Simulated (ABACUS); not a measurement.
**LaP: equation of state with PBE**

The system is LaP.

```
La P
1.0
     0.00000    3.01250    3.01250
     3.01250    0.00000    3.01250
     3.01250    3.01250    0.00000
La P
1 1
Direct
  0.00000 0.00000 0.00000
  0.50000 0.50000 0.50000
```

* Program: ABACUS 3.10.1
* Task: equation of state
* Functional: PBE
* Potentials or basis: PseudoDojo NC SR 0.4.1 PBE standard
* Cutoff: 1510 eV
* Density cutoff: 6041 eV
* Basis: TZDP LCAO (the cutoffs set its grid)
* k mesh: 8 × 8 × 8
* Occupations: fermi-dirac, width 0.05 eV
* Spin: no spin polarisation
* Orbital files: La La_confined-atom_8au_4s3p3d1f.orb, P P_confined-atom_7au_3s3p2d1f.orb
* Radial cutoff of the potentials (pseudo_rcut): 10 bohr
* SCF threshold on the density: 1e-07
* Max SCF steps: 100
* Eigensolver: genelpa
* Mixing: broyden
* Mixing share: 0.7
* Symmetry key: 1
* Bands: 12

```yaml
Equilibrium_volume: 27.81 Å³/atom
Bulk_modulus: 70 GPa
Pressure_derivative_of_the_bulk_modulus: 3.6
```

Energy against volume, from the lowest point:
```
volume (Å³/atom)  energy (meV/atom)
          25.699              39.30
          26.245              20.88
          26.792               8.54
          27.339               1.74
          27.886               0.00
          28.432               2.89
          28.979              10.01
```

All runs of the series together: 54 s on 4 threads of INTEL(R) XEON(R) PLATINUM 8581C CPU @ 2.30GHz (Emerald Rapids) (shared host).

Caveat: the atomic orbitals were generated for these runs and aren't a published set; the basis of atomic orbitals isn't converged, which shifts pressures, moduli and gaps. The run has no spin-orbit coupling, so splittings on La are missing.
